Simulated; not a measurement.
Runs of the program on SnPt. Symmetry: P6_3/mmc, No. 194, hexagonal system. Conventional cell: a = 4.101 Å, b = 4.101 Å, c = 5.441 Å, α = 90.00°, β = 90.00°, γ = 120.00°. Pt (site symmetry -3m) is surrounded by 2 Pt at 2.72 Å and 6 Sn at 2.73 Å. Sn (site symmetry -6m2) is surrounded by 6 Pt at 2.73 Å.

```tsv
task	level	cell	k mesh	cutoff (eV)	points for each segment of the path	mesh quality	gap on the mesh (eV)	pressure (GPa)	relaxed volume (Å³/atom)
band structure	HSE06	as given	4 × 4 × 3	420	4	coarse	none	(a)	-
relaxation of cell and atoms	RPBE+D4	relaxed	8 × 8 × 5	420	-	not flagged	none	0.0	20.08
band structure	r2SCAN	as given	8 × 8 × 5	500	14	not flagged	none	3.7	-
single point	HF	as given	4 × 4 × 3	420	-	coarse	none	7.9	-
relaxation of cell and atoms	BLYP	relaxed	8 × 8 × 5	420	-	not flagged	none	0.0	(b)
```

Alike in all rows: potentials or basis built-in PAW; no spin polarisation; smearing fermi-dirac 0.05 eV.

Fill in the values left out.

(a) 2.8; (b) 22.24.

Caveats: some runs use coarse meshes; the PAW data sets come from PBE, with cores solved anew for the run's functional, which leaves a small shift of forces and pressure; spin-orbit coupling is left out, which moves the levels of the heavy elements (some runs); the thresholds are loose for stress (some runs); the plane-wave basis is chosen anew once the cell has moved, so the energies of steps on either side of that aren't comparable (some runs); pairwise dispersion overbinds metals, which lowers pressure and volume (some runs); the volume moved by +12 % from the deposited cell, more than functionals usually miss (some runs).

A k mesh can miss the band edges, and the runs leave out spin-orbit coupling on Pt, Sn.

A gap of «none» marks a metal or a gap under the smearing width.

Runs at the PBE level aren't shown here.

Wall time of the runs with 4 atoms in the input: RPBE+D4 cell relaxation, 17 s on one thread; r2SCAN band structure, 18 s on one thread; BLYP cell relaxation, 22 s on one thread; HF single point, 85 s on 2 threads; HSE06 band structure, 5.4 min on 2 threads. They ran on various Intel Xeon processors. Launch command of the longest: `dft run input.yaml --threads 2 --pin off --max-ram 5632MiB --backend cpu --events-out ev --progress --plain --runs-dir out`. Each time covers all that its run computed. The hosts were shared with other jobs. The program was a development build.
